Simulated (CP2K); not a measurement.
# Pb: equation of state with PBE

The system is Pb.

```
Pb
1.0
     3.50021    0.00000    0.00000
     1.75010    3.03127    0.00000
     1.75010    1.01042    2.85791
Pb
1
Direct
  0.00000 0.00000 0.00000
```

```yaml
Program: CP2K 2026.2
Task: equation of state
Functional: PBE
Potentials_or_basis: POTENTIAL_UZH Pb GTH-PBE-q4; TZVP-MOLOPT-PBE-GTH basis
Density_cutoff: 6123 eV
k_mesh: 9 × 9 × 9
Occupations: fermi-dirac, width 0.05 eV
Spin: no spin polarisation
SCF_solver: diagonalisation with k points
Quickstep_method: GPW
EPS_DEFAULT: 1.0E-10
EPS_SCF: 1.0E-6
MAX_SCF: 100
SCF_GUESS: ATOMIC
k_points_reduced_by_the_point_group: yes
Mesh_centred_on_Gamma: yes
CHOLESKY: OFF
EPS_EIGVAL: 1.0E-7
MIXING_METHOD: BROYDEN_MIXING
MIXING_ALPHA: 0.4
NBUFFER: 8
NGRIDS: 5
Basis_sets: Pb TZVP-MOLOPT-PBE-GTH-q4
Potentials: Pb GTH-PBE-q4 of POTENTIAL_UZH
ADDED_MOS: "[8]"
REL_CUTOFF_Ry: 60 Ry
MIXING_BETA_1/bohr: 1.5 1/bohr
CUTOFF_of_the_grids: 450 Ry
```

The equilibrium volume is 32.34 Å³/atom (rough: see the caveat) and the bulk modulus is 43 GPa (rough).

Energy against volume, from the lowest point:
```csv
volume (Å³/atom),energy (meV/atom)
28.503,77.20
29.110,52.70
29.716,33.47
30.323,19.03
30.929,8.91
31.535,2.70
32.142,0.00
```

All runs of the series together: 92 s on 1 thread of Arm Neoverse N1 (shared host).

Caveat: the minimum lies near or beyond the end of the volumes run; the basis of atomic orbitals isn't converged, which shifts pressures, moduli and gaps. Spin-orbit coupling is left out, which matters for the levels of Pb.
